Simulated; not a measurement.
# Co3Si: a one-atom displacement scan

This session takes Co3Si and sets out to measure how stiffly atom 7 (Si) is held.

Computed with an electronic-structure code (DFT PBEsol, scalar-relativistic, plane waves, PAW, unless a step's input says otherwise).

1 further run of the same task is left out (set aside as unsound or not needed). Runs told in other sessions of the task aren't counted.

## (1) The structure to begin with

Symmetry: P6_3/mmc, No. 194, hexagonal system. The conventional cell has a = 4.889 Å, b = 4.889 Å, c = 3.904 Å, α = 90.00°, β = 90.00°, γ = 120.00°. Around Co (site symmetry mm2) lie 8 Co at 2.41 to 2.45 Å and 4 Si at 2.41 to 2.44 Å. Si (site symmetry -6m2) is surrounded by 12 Co at 2.41 to 2.44 Å.

As a file:

```
CELL_PARAMETERS angstrom
4.88913 0.00000 0.00000
-2.44457 4.23411 0.00000
0.00000 0.00000 3.90407
ATOMIC_POSITIONS crystal
Co 0.16642 0.33284 0.75000
Co 0.66716 0.83358 0.75000
Co 0.16642 0.83358 0.75000
Co 0.83358 0.66716 0.25000
Co 0.33284 0.16642 0.25000
Co 0.83358 0.16642 0.25000
Si 0.66667 0.33333 0.75000
Si 0.33333 0.66667 0.25000
```

It goes back to an entry of the Materials Project, which need not be the stable form.

This cell was relaxed beforehand with the same method: volume 10.10 Å³/atom, gap on the mesh none (metal).

## (2) Zero of energy

The reference gives a free energy of -31803.7913 eV, pressure 0.07 GPa, largest force 0.012 eV/Å and gap on the mesh none (metal). It was computed beforehand with the settings of the runs below.

## (3) The scan: a one-atom displacement scan

Atom 7 (Si) is moved by x along the Cartesian unit vector (0.000, 0.586, -0.810); the cell and all other atoms stay fixed. Forces below are components along that vector, summed over the moved atoms. In a periodic cell its images move with it.

## (4) x = -0.600 Å

File input.yaml:

```yaml
crystal:
  lattice:
    - [4.8891302239, 0.0, 0.0]
    - [-2.4445651119, 4.2341109763, 0.0]
    - [0.0, 0.0, 3.9040737741]
  atoms:
    - { symbol: Co, position: [0.1664189026, 0.3328378052, 0.75] }
    - { symbol: Co, position: [0.6671621948, 0.8335810974, 0.75] }
    - { symbol: Co, position: [0.1664189026, 0.8335810974, 0.75] }
    - { symbol: Co, position: [0.8335810974, 0.6671621948, 0.25] }
    - { symbol: Co, position: [0.3328378052, 0.1664189026, 0.25] }
    - { symbol: Co, position: [0.8335810974, 0.1664189026, 0.25] }
    - { symbol: Si, position: [0.6251120691, 0.2502241381, 0.8744787447] }
    - { symbol: Si, position: [0.3333333333, 0.6666666667, 0.25] }
basis:
  ecutwfc: 420
kpoints:
  mp_grid: { grid: [12, 12, 10] }
hamiltonian:
  xc: pbesol
scf:
  occupations: { method: gaussian, width: 0.15 }
output:
  forces: true
  stress: true
  eigenvalues: true
```

Command:

```sh
> dft run input.yaml --threads 2 --pin off --max-ram 5120MiB --backend cpu --events-out ev --progress --plain --runs-dir out
```

Log, shortened:

```text
Warning: RAYON_NUM_THREADS=2 ignored (pool sized by the plan → 2); use --threads N
[...]
Pseudopotentials: kind: paw
Pseudopotential: Co, paw, valence charge 17, recommended cutoff 420 eV (normal), Co.paw
Pseudopotential: Si, paw, valence charge 4, recommended cutoff 420 eV (normal), Si.paw
Functional definition: PBEsol
[...]
Crystal: 8 atoms, lattice volume = 80.819 Å³
Basis set: ecut = 420 eV, 1603 PW (Γ), exchange–correlation on 72×72×54 points (8 copies of the dense FFT grid, shifted against one another)
Bands: 66, of which v1, the nominal top of the filled ones, is band 55 counted from 1 (54 counted from 0)
Symmetry: 2 space group operations
Space group: Cm (ITA 8), of the structure as read, at distance tolerance 4.3e-5 Å
k-points: 398 of 1440 (time reversal used)
[...]
SCF iter   1: F=—  HF=-31801.659603 eV  |F-HF|=—  |Δ(HF+E_count)|=         —  Δρ=2.90e-2  dr2=3.59e-1  ethr=1.77e-3  ⟨swp⟩=5.2  Hψ=93266  notcnv=0
[...]
SCF iter   8: F=-31801.590132 eV  HF=-31801.590132 eV  |F-HF|=2.85e-8  |Δ(HF+E_count)|=   6.46e-8  Δρ=9.77e-6  dr2=3.57e-8  ethr=9.09e-11  ⟨swp⟩=8.8  Hψ=109535  notcnv=0
[...]
SCF converged after 8 iterations
Free energy (F): -31801.590132 eV
[...]
E sigma→0 (E₀):  -31801.546942 eV
Entropy (-TS):   -0.086378 eV (-10.797 meV/atom)
Fermi energy:    18.890023 eV
[...]
--- Forces (eV/Å), atoms counted from 1 ---
  atom   1  Co     0.00000000     0.17430516     0.24360740
  atom   2  Co     0.75906279    -0.97735120    -0.11921570
  atom   3  Co    -0.75906279    -0.97735120    -0.11921570
  atom   4  Co    -0.00000000    -0.13356265     0.40549273
  atom   5  Co    -2.82610354    -0.73317902     3.77511700
  atom   6  Co     2.82610354    -0.73317902     3.77511700
  atom   7  Si     0.00000000     3.58103694    -8.00255440
  atom   8  Si    -0.00000000    -0.20075481     0.04167103
[...]
--- Stress (GPa, compression-positive) ---
       14.094382      -0.000000      -0.000000
       -0.000000       6.876539      -2.065946
       -0.000000      -2.065952      18.817481
  P = ⅓ Tr σ = 13.2628 GPa (132.628 kbar)
--- Band table (eV; the first three rows and the last of 398) ---
[...]
```

It took 29 s on 2 threads of AMD EPYC 9R45 (Zen 5), shared host; peak memory 1.6 GiB.

## (5) At x = 0.480 Å

Changes to input.yaml since step 4:

```diff
@@ -12,3 +12,3 @@
     - { symbol: Co, position: [0.8335810974, 0.1664189026, 0.25] }
-    - { symbol: Si, position: [0.6251120691, 0.2502241381, 0.8744787447] }
+    - { symbol: Si, position: [0.6999103448, 0.3998206895, 0.6504170043] }
     - { symbol: Si, position: [0.3333333333, 0.6666666667, 0.25] }
```

Command:

```sh
> dft run input.yaml --threads 2 --pin off --max-ram 5120MiB --backend cpu --events-out ev --progress --plain --runs-dir out
```

Log, shortened:

```text
[...]
SCF converged after 8 iterations
Free energy (F): -31802.353988 eV
[...]
E sigma→0 (E₀):  -31802.310442 eV
Entropy (-TS):   -0.087092 eV (-10.887 meV/atom)
Fermi energy:    18.919281 eV
[...]
--- Forces (eV/Å), atoms counted from 1 ---
  atom   1  Co    -0.00000000    -0.11856638    -0.02048032
  atom   2  Co    -0.57112196     0.80461181    -0.03767004
  atom   3  Co     0.57112196     0.80461181    -0.03767004
  atom   4  Co     0.00000000     2.90987445    -4.27845873
  atom   5  Co    -0.17602512    -0.27070600    -0.83882827
  atom   6  Co     0.17602512    -0.27070600    -0.83882827
  atom   7  Si    -0.00000000    -3.98651929     6.06324485
  atom   8  Si     0.00000000     0.12745059    -0.01132787
[...]
--- Stress (GPa, compression-positive) ---
        3.014989       0.000000      -0.000000
        0.000000       9.896837      -5.398278
       -0.000000      -5.398274      13.482973
  P = ⅓ Tr σ = 8.7983 GPa (87.983 kbar)
--- Band table (eV; the first three rows and the last of 398) ---
[...]
```

Run time: 32 s. Hardware: 2 threads of AMD EPYC 9R45 (Zen 5), shared host; peak memory 1.6 GiB.

## (6) At x = -0.360 Å

Changes to input.yaml since step 5:

```diff
@@ -12,3 +12,3 @@
     - { symbol: Co, position: [0.8335810974, 0.1664189026, 0.25] }
-    - { symbol: Si, position: [0.6999103448, 0.3998206895, 0.6504170043] }
+    - { symbol: Si, position: [0.6417339081, 0.2834678162, 0.8246872468] }
     - { symbol: Si, position: [0.3333333333, 0.6666666667, 0.25] }
```

Command:

```sh
> dft run input.yaml --threads 2 --pin off --max-ram 5120MiB --backend cpu --events-out ev --progress --plain --runs-dir out
```

Log, shortened:

```text
Warning: RAYON_NUM_THREADS=2 ignored (pool sized by the plan → 2); use --threads N
[...]
[... 4 set-up lines as earlier in the session ...]
[...]
Crystal: 8 atoms, lattice volume = 80.819 Å³
Basis set: ecut = 420 eV, 1603 PW (Γ), exchange–correlation on 72×72×54 points (8 copies of the dense FFT grid, shifted against one another)
Bands: 66, of which v1, the nominal top of the filled ones, is band 55 counted from 1 (54 counted from 0)
[... 2 set-up lines as earlier in the session ...]
k-points: 398 of 1440 (time reversal used)
[...]
SCF converged after 8 iterations
Free energy (F): -31803.089039 eV
[...]
E sigma→0 (E₀):  -31803.044266 eV
Entropy (-TS):   -0.089546 eV (-11.193 meV/atom)
Fermi energy:    18.945915 eV
[...]
--- Forces (eV/Å), atoms counted from 1 ---
  atom   1  Co     0.00000000     0.11381654     0.12048093
  atom   2  Co     0.43438102    -0.62057332     0.00243782
  atom   3  Co    -0.43438102    -0.62057332     0.00243782
  atom   4  Co    -0.00000000    -0.14643785     0.44138975
  atom   5  Co    -0.92818908    -0.30193652     1.58975450
  atom   6  Co     0.92818908    -0.30193652     1.58975450
  atom   7  Si     0.00000000     1.99152230    -3.73802906
  atom   8  Si    -0.00000000    -0.11390532    -0.00821457
[...]
--- Stress (GPa, compression-positive) ---
        4.242443      -0.000000      -0.000000
       -0.000000       3.025038      -1.054044
       -0.000000      -1.054046       6.770484
  P = ⅓ Tr σ = 4.6793 GPa (46.793 kbar)
--- Band table (eV; the first three rows and the last of 398) ---
[...]
```

Run time: 34 s. Hardware: 2 threads of AMD EPYC 9R45 (Zen 5), shared host; peak memory 1.6 GiB.

## (7) Point x = 0.240 Å

Changes to input.yaml since step 6:

```diff
@@ -12,3 +12,3 @@
     - { symbol: Co, position: [0.8335810974, 0.1664189026, 0.25] }
-    - { symbol: Si, position: [0.6417339081, 0.2834678162, 0.8246872468] }
+    - { symbol: Si, position: [0.6832885057, 0.3665770114, 0.7002085021] }
     - { symbol: Si, position: [0.3333333333, 0.6666666667, 0.25] }
```

Command:

```sh
> dft run input.yaml --threads 2 --pin off --max-ram 5120MiB --backend cpu --events-out ev --progress --plain --runs-dir out
```

Log, shortened:

```text
Warning: RAYON_NUM_THREADS=2 ignored (pool sized by the plan → 2); use --threads N
[...]
[... 4 set-up lines as earlier in the session ...]
[...]
Crystal: 8 atoms, lattice volume = 80.819 Å³
Basis set: ecut = 420 eV, 1603 PW (Γ), exchange–correlation on 72×72×54 points (8 copies of the dense FFT grid, shifted against one another)
Bands: 66, of which v1, the nominal top of the filled ones, is band 55 counted from 1 (54 counted from 0)
[... 2 set-up lines as earlier in the session ...]
k-points: 398 of 1440 (time reversal used)
[...]
SCF converged after 8 iterations
Free energy (F): -31803.484968 eV
[...]
E sigma→0 (E₀):  -31803.438167 eV
Entropy (-TS):   -0.093602 eV (-11.700 meV/atom)
Fermi energy:    18.964836 eV
[...]
--- Forces (eV/Å), atoms counted from 1 ---
  atom   1  Co    -0.00000000    -0.05784083    -0.02426978
  atom   2  Co    -0.29112661     0.40937503    -0.04329306
  atom   3  Co     0.29112661     0.40937503    -0.04329306
  atom   4  Co     0.00000000     0.71943735    -1.16026502
  atom   5  Co     0.01757427    -0.06031505    -0.51503163
  atom   6  Co    -0.01757427    -0.06031505    -0.51503163
  atom   7  Si    -0.00000000    -1.43007060     2.28647027
  atom   8  Si     0.00000000     0.07036911     0.01470955
[...]
--- Stress (GPa, compression-positive) ---
        0.798890       0.000000      -0.000000
        0.000000       2.452155      -0.956856
       -0.000000      -0.956855       3.128363
  P = ⅓ Tr σ = 2.1265 GPa (21.265 kbar)
--- Band table (eV; the first three rows and the last of 398) ---
[...]
```

Wall time 36 s (2 threads of AMD EPYC 9R45 (Zen 5), shared host); peak memory 1.6 GiB.

## (8) x = -0.120 Å

Changes to input.yaml since step 7:

```diff
@@ -12,3 +12,3 @@
     - { symbol: Co, position: [0.8335810974, 0.1664189026, 0.25] }
-    - { symbol: Si, position: [0.6832885057, 0.3665770114, 0.7002085021] }
+    - { symbol: Si, position: [0.6583557471, 0.3167114943, 0.7748957489] }
     - { symbol: Si, position: [0.3333333333, 0.6666666667, 0.25] }
```

Command:

```sh
> dft run input.yaml --threads 2 --pin off --max-ram 5120MiB --backend cpu --events-out ev --progress --plain --runs-dir out
```

Log, shortened:

```text
[...]
SCF converged after 7 iterations
Free energy (F): -31803.718552 eV
[...]
E sigma→0 (E₀):  -31803.669848 eV
Entropy (-TS):   -0.097406 eV (-12.176 meV/atom)
Fermi energy:    18.976813 eV
[...]
--- Forces (eV/Å), atoms counted from 1 ---
  atom   1  Co     0.00000000     0.04779466     0.02815316
  atom   2  Co     0.13277604    -0.21480117     0.01766380
  atom   3  Co    -0.13277604    -0.21480117     0.01766380
  atom   4  Co    -0.00000000    -0.12341872     0.25087878
  atom   5  Co    -0.13771015    -0.03854437     0.37909460
  atom   6  Co     0.13771015    -0.03854437     0.37909460
  atom   7  Si     0.00000000     0.62015300    -1.06150865
  atom   8  Si    -0.00000000    -0.03785343    -0.01103951
[...]
--- Stress (GPa, compression-positive) ---
        0.545638      -0.000000      -0.000000
       -0.000000       0.382485      -0.152123
       -0.000000      -0.152122       0.779562
  P = ⅓ Tr σ = 0.5692 GPa (5.692 kbar)
--- Band table (eV; the first three rows and the last of 398) ---
[...]
```

Wall time 30 s (2 threads of AMD EPYC 9R45 (Zen 5), shared host); peak memory 1.6 GiB.

## (9) Point x = 0.600 Å

Changes to input.yaml since step 8:

```diff
@@ -12,3 +12,3 @@
     - { symbol: Co, position: [0.8335810974, 0.1664189026, 0.25] }
-    - { symbol: Si, position: [0.6583557471, 0.3167114943, 0.7748957489] }
+    - { symbol: Si, position: [0.7082212643, 0.4164425285, 0.6255212553] }
     - { symbol: Si, position: [0.3333333333, 0.6666666667, 0.25] }
```

Command:

```sh
> dft run input.yaml --threads 2 --pin off --max-ram 5120MiB --backend cpu --events-out ev --progress --plain --runs-dir out
```

Log, shortened:

```text
[...]
SCF converged after 8 iterations
Free energy (F): -31801.265348 eV
[...]
E sigma→0 (E₀):  -31801.221945 eV
Entropy (-TS):   -0.086806 eV (-10.851 meV/atom)
Fermi energy:    18.886463 eV
[...]
--- Forces (eV/Å), atoms counted from 1 ---
  atom   1  Co    -0.00000000    -0.14763266    -0.01144975
  atom   2  Co    -0.71050628     0.98664492    -0.00069492
  atom   3  Co     0.71050628     0.98664492    -0.00069492
  atom   4  Co     0.00000000     5.06979359    -7.31213807
  atom   5  Co    -0.29398348    -0.40413366    -0.94331669
  atom   6  Co     0.29398348    -0.40413366    -0.94331669
  atom   7  Si    -0.00000000    -6.23980558     9.25036845
  atom   8  Si     0.00000000     0.15267721    -0.03877178
[...]
--- Stress (GPa, compression-positive) ---
        4.554968       0.000000      -0.000000
        0.000000      15.952030     -10.023667
       -0.000000     -10.023668      22.388913
  P = ⅓ Tr σ = 14.2986 GPa (142.986 kbar)
--- Band table (eV; the first three rows and the last of 398) ---
[...]
```

Run time: 32 s. Hardware: 2 threads of AMD EPYC 9R45 (Zen 5), shared host; peak memory 1.6 GiB.

## (10) At x = -0.480 Å

Changes to input.yaml since step 9:

```diff
@@ -12,3 +12,3 @@
     - { symbol: Co, position: [0.8335810974, 0.1664189026, 0.25] }
-    - { symbol: Si, position: [0.7082212643, 0.4164425285, 0.6255212553] }
+    - { symbol: Si, position: [0.6334229886, 0.2668459772, 0.8495829957] }
     - { symbol: Si, position: [0.3333333333, 0.6666666667, 0.25] }
```

Command:

```sh
> dft run input.yaml --threads 2 --pin off --max-ram 5120MiB --backend cpu --events-out ev --progress --plain --runs-dir out
```

Log, shortened:

```text
Warning: RAYON_NUM_THREADS=2 ignored (pool sized by the plan → 2); use --threads N
[...]
[... 4 set-up lines as earlier in the session ...]
[...]
Crystal: 8 atoms, lattice volume = 80.819 Å³
Basis set: ecut = 420 eV, 1603 PW (Γ), exchange–correlation on 72×72×54 points (8 copies of the dense FFT grid, shifted against one another)
Bands: 66, of which v1, the nominal top of the filled ones, is band 55 counted from 1 (54 counted from 0)
[... 2 set-up lines as earlier in the session ...]
k-points: 398 of 1440 (time reversal used)
[...]
SCF converged after 8 iterations
Free energy (F): -31802.470920 eV
[...]
E sigma→0 (E₀):  -31802.427503 eV
Entropy (-TS):   -0.086833 eV (-10.854 meV/atom)
Fermi energy:    18.920677 eV
[...]
--- Forces (eV/Å), atoms counted from 1 ---
  atom   1  Co     0.00000000     0.14410710     0.18003718
  atom   2  Co     0.59463875    -0.80861433    -0.04374197
  atom   3  Co    -0.59463875    -0.80861433    -0.04374197
  atom   4  Co    -0.00000000    -0.13288004     0.44299350
  atom   5  Co    -1.69591157    -0.50713192     2.53361021
  atom   6  Co     1.69591157    -0.50713192     2.53361021
  atom   7  Si     0.00000000     2.77410115    -5.61321271
  atom   8  Si    -0.00000000    -0.15386818     0.01046549
[...]
--- Stress (GPa, compression-positive) ---
        8.175546      -0.000000      -0.000000
       -0.000000       4.920930      -1.608852
       -0.000000      -1.608856      12.059631
  P = ⅓ Tr σ = 8.3854 GPa (83.854 kbar)
--- Band table (eV; the first three rows and the last of 398) ---
[...]
```

Run time: 31 s. Hardware: 2 threads of AMD EPYC 9R45 (Zen 5), shared host; peak memory 1.6 GiB.

## (11) At x = 0.360 Å

Changes to input.yaml since step 10:

```diff
@@ -12,3 +12,3 @@
     - { symbol: Co, position: [0.8335810974, 0.1664189026, 0.25] }
-    - { symbol: Si, position: [0.6334229886, 0.2668459772, 0.8495829957] }
+    - { symbol: Si, position: [0.6915994252, 0.3831988505, 0.6753127532] }
     - { symbol: Si, position: [0.3333333333, 0.6666666667, 0.25] }
```

Command:

```sh
> dft run input.yaml --threads 2 --pin off --max-ram 5120MiB --backend cpu --events-out ev --progress --plain --runs-dir out
```

Log, shortened:

```text
Warning: RAYON_NUM_THREADS=2 ignored (pool sized by the plan → 2); use --threads N
[...]
[... 4 set-up lines as earlier in the session ...]
[...]
Crystal: 8 atoms, lattice volume = 80.819 Å³
Basis set: ecut = 420 eV, 1603 PW (Γ), exchange–correlation on 72×72×54 points (8 copies of the dense FFT grid, shifted against one another)
Bands: 66, of which v1, the nominal top of the filled ones, is band 55 counted from 1 (54 counted from 0)
[... 2 set-up lines as earlier in the session ...]
k-points: 398 of 1440 (time reversal used)
[...]
SCF converged after 8 iterations
Free energy (F): -31803.054330 eV
[...]
E sigma→0 (E₀):  -31803.009519 eV
Entropy (-TS):   -0.089621 eV (-11.203 meV/atom)
Fermi energy:    18.945455 eV
[...]
--- Forces (eV/Å), atoms counted from 1 ---
  atom   1  Co    -0.00000000    -0.08927450    -0.02514480
  atom   2  Co    -0.43108716     0.61097426    -0.05047551
  atom   3  Co     0.43108716     0.61097426    -0.05047551
  atom   4  Co     0.00000000     1.54918852    -2.35592583
  atom   5  Co    -0.06584279    -0.15266356    -0.69605673
  atom   6  Co     0.06584279    -0.15266356    -0.69605673
  atom   7  Si    -0.00000000    -2.47707496     3.86690580
  atom   8  Si     0.00000000     0.10057033     0.00721448
[...]
--- Stress (GPa, compression-positive) ---
        1.749786       0.000000      -0.000000
        0.000000       5.460700      -2.555069
       -0.000000      -2.555067       7.243752
  P = ⅓ Tr σ = 4.8181 GPa (48.181 kbar)
--- Band table (eV; the first three rows and the last of 398) ---
[...]
```

It took 31 s on 2 threads of AMD EPYC 9R45 (Zen 5), shared host; peak memory 1.6 GiB.

## (12) Point x = -0.240 Å

Changes to input.yaml since step 11:

```diff
@@ -12,3 +12,3 @@
     - { symbol: Co, position: [0.8335810974, 0.1664189026, 0.25] }
-    - { symbol: Si, position: [0.6915994252, 0.3831988505, 0.6753127532] }
+    - { symbol: Si, position: [0.6500448276, 0.3000896552, 0.7997914979] }
     - { symbol: Si, position: [0.3333333333, 0.6666666667, 0.25] }
```

Command:

```sh
> dft run input.yaml --threads 2 --pin off --max-ram 5120MiB --backend cpu --events-out ev --progress --plain --runs-dir out
```

Log, shortened:

```text
[...]
SCF converged after 8 iterations
Free energy (F): -31803.492383 eV
[...]
E sigma→0 (E₀):  -31803.445575 eV
Entropy (-TS):   -0.093618 eV (-11.702 meV/atom)
Fermi energy:    18.964954 eV
[...]
--- Forces (eV/Å), atoms counted from 1 ---
  atom   1  Co     0.00000000     0.08193880     0.06877163
  atom   2  Co     0.28045539    -0.42082745     0.02101195
  atom   3  Co    -0.28045539    -0.42082745     0.02101195
  atom   4  Co    -0.00000000    -0.15368037     0.38516022
  atom   5  Co    -0.43259969    -0.14192917     0.89096333
  atom   6  Co     0.43259969    -0.14192917     0.89096333
  atom   7  Si     0.00000000     1.27308586    -2.26283073
  atom   8  Si    -0.00000000    -0.07584718    -0.01504784
[...]
--- Stress (GPa, compression-positive) ---
        1.830027      -0.000000      -0.000000
       -0.000000       1.433477      -0.534637
       -0.000000      -0.534637       3.015207
  P = ⅓ Tr σ = 2.0929 GPa (20.929 kbar)
--- Band table (eV; the first three rows and the last of 398) ---
[...]
```

It took 33 s on 2 threads of AMD EPYC 9R45 (Zen 5), shared host; peak memory 1.6 GiB.

## (13) All points together

All points in order; energies are free energies above the reference cell:

| x (Å) | ΔE (meV/cell) | force on the moved atoms (eV/Å) | pressure (GPa) |
| --- | --- | --- | --- |
| -0.600 | 2201.2 | 8.582 | 13.3 |
| -0.480 | 1320.4 | 6.173 | 8.4 |
| -0.360 | 702.3 | 4.196 | 4.7 |
| -0.240 | 299.0 | 2.579 | 2.1 |
| -0.120 | 72.8 | 1.224 | 0.6 |
| 0.000 | 0.0 | 0.000 | 0.1 |
| 0.240 | 306.4 | -2.691 | 2.1 |
| 0.360 | 737.0 | -4.585 | 4.8 |
| 0.480 | 1437.4 | -7.249 | 8.8 |
| 0.600 | 2526.0 | -11.152 | 14.3 |

## (14) Summary of results

| quantity | value |
| --- | --- |
| force constant along x, from the points at -0.120, 0 and 0.240 Å | 10.53 eV/Å² |

In words: Near the site the force constant is 10.53 eV/Å²; for the mass of Si against a rigid frame that is a vibration of about 319 cm⁻¹. The step of 0.24 Å is wide, so anharmonic terms mix in. The undisturbed cell stays the lowest of the sampled points. The well is lopsided: x = 0.600 Å costs 2526 meV against 2201 meV on the other side, and the dearer side brings atoms closer together. Spin polarisation is off in the runs that give these values; a magnetic solution could lie lower.
